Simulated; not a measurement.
# Ni$_{3}$Sn: a faulty run and its cure

Intended: Ni$_{3}$Sn, PBE, plane waves and PAW. The input:

```yaml
crystal:
  lattice:
    - [0.0, 2.99, 2.99]
    - [2.99, 0.0, 2.99]
    - [2.99, 2.99, 0.0]
  atoms:
    - { symbol: Ni, position: [0.5, 0.5, 0.5] }
    - { symbol: Ni, position: [0.25, 0.25, 0.25] }
    - { symbol: Ni, position: [0.75, 0.75, 0.75] }
    - { symbol: Sn, position: [0.0, 0.0, 0.0] }
basis:
  ecutwfc: 420
kpoints:
  mp_grid: { grid: [12, 12, 12] }
hamiltonian:
  xc: pbe
scf:
  occupations: { method: gaussian, width: 0.1 }
  n_extra_bands: 0
output:
  forces: true
  stress: true
  eigenvalues: true
```

Command:

```bash
dft run input.yaml --threads 1 --pin off --max-ram 2560MiB --backend cpu --events-out ev --progress --plain --runs-dir out
```

From the log:

```text
Error: inconsistent input (scf.n_extra_bands, scf.occupations.method): n_bands = 34 leaves no empty band above the 34 bands per channel that the deck's 68 electrons occupy, and the occupations search for the Fermi level (a smearing at a finite width, or tetrahedra): a level found among occupied bands alone can fill a metal as an insulator …
```

**Question.** What is wrong, and how is it cured?

**Answer.** The fault is no empty bands beside a smearing. A smearing spreads electrons over states above the Fermi level, and these must be among the bands solved. The cure is more bands.

The change to the input:

```diff
 scf:
-  n_extra_bands: 0
```

The mended run converges, with no gap, a pressure of -3.26 GPa.

Time of the mended run: 11 s on 1 thread of Arm Neoverse V1 (shared host), peak memory 0.41 GiB.